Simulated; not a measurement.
Computed with DFT PBE, scalar-relativistic, plane waves, PAW. All cells share a 420 eV cutoff and Γ-centred k meshes spaced at most about 0.3 Å⁻¹ (about 0.25 or finer for metals, 2π included). No spin polarisation.

Temperature and zero-point effects are left out.

Two relaxed structures of TaSi₂:

A.

```cif
data_structure
_symmetry_space_group_name_H-M 'Fddd:1'
_symmetry_Int_Tables_number 70
_cell_length_a 4.7997
_cell_length_b 8.5320
_cell_length_c 8.6612
_cell_angle_alpha 90.000
_cell_angle_beta 90.000
_cell_angle_gamma 90.000
_cell_volume 354.69
loop_
_atom_site_label
_atom_site_type_symbol
_atom_site_symmetry_multiplicity
_atom_site_Wyckoff_symbol
_atom_site_fract_x
_atom_site_fract_y
_atom_site_fract_z
_atom_site_occupancy
Ta1 Ta 8 a 0.25000 0.75000 0.75000 1
Si1 Si 16 f 0.75000 0.90080 0.75000 1
```

B.

```cif
data_structure
_symmetry_space_group_name_H-M 'P6_422'
_symmetry_Int_Tables_number 181
_cell_length_a 4.8062
_cell_length_b 4.8062
_cell_length_c 6.5969
_cell_angle_alpha 90.000
_cell_angle_beta 90.000
_cell_angle_gamma 120.000
_cell_volume 131.97
loop_
_atom_site_label
_atom_site_type_symbol
_atom_site_symmetry_multiplicity
_atom_site_Wyckoff_symbol
_atom_site_fract_x
_atom_site_fract_y
_atom_site_fract_z
_atom_site_occupancy
Ta1 Ta 3 c 0.50000 0.00000 0.00000 1
Si1 Si 6 i 0.15887 0.31773 0.00000 1
```

Question: Which is lower in energy, and by how much?

Answer: B is lower, by 32 meV/atom. A has space group Fddd (No. 70), 14.8 Å³/atom and no gap on its mesh; B has space group P6_422 (No. 181), 14.7 Å³/atom and no gap. Counting Si atoms around Ta (those within 1.25 times the shortest such distance or 1.15 times the sum of covalent radii; a plus sign parts nearer from farther groups), A has Ta 8+2 and B has Ta 10. A holds Si–Si bonds in all directions (shortest 2.51 Å); in B the shortest Si–Si distance is 2.57 Å, near bonding range too. In A, Ta is surrounded by 8 Si at 2.62–2.72 Å, 2 Si at 2.98 Å and 4 Ta at 3.27 Å; around Si lie 3 Si at 2.51–2.57 Å, 4 Ta at 2.62–2.72 Å, 2 Si at 2.94 Å, 1 Ta at 2.98 Å and 4 Si at 3.27 Å. In B, Ta is surrounded by 10 Si at 2.62–2.84 Å and 4 Ta at 3.26 Å; around Si lie 3 Si at 2.57–2.64 Å, 5 Ta at 2.62–2.84 Å, 2 Si at 2.84 Å, 2 Si at 3.18 Å and 2 Si at 3.34 Å. Origin: A, invented, then shaken at random and relaxed again; B, reached from a cell as deposited in COD, among other starts. Checks on B: no imaginary mode at Γ (other wave vectors untested).

These runs have no spin–orbit coupling, which can matter for Ta. Cells relaxed within their symmetry can be saddle points.

The hexagonal structure B, the CrSi₂ type, lies 32 meV/atom below A, in line with the known structure of TaSi₂. A is essentially the TiSi₂ type, so both are built from similar close-packed TaSi₂ layers and differ mainly in how these are stacked and distorted. That explains their nearly equal volumes and the shared shortest Ta–Si distance of 2.62 Å. The shortest Si–Si contact, 2.51 Å, belongs to the less stable A, so stronger Si–Si pairing alone can't account for the order. B instead keeps its ten Ta–Si contacts within 2.84 Å, whereas two in A stretch to 2.98 Å. The deeper cause is probably band filling: stacking alters the Ta d–Si p hybridisation and the pseudogap near the Fermi level, and Ta has one more valence electron than Ti. The preference concerns stacking, not handedness, since the mirror-image form of B must have the same energy. The MoSi₂-type stacking, the other natural competitor, isn't tested by this comparison.
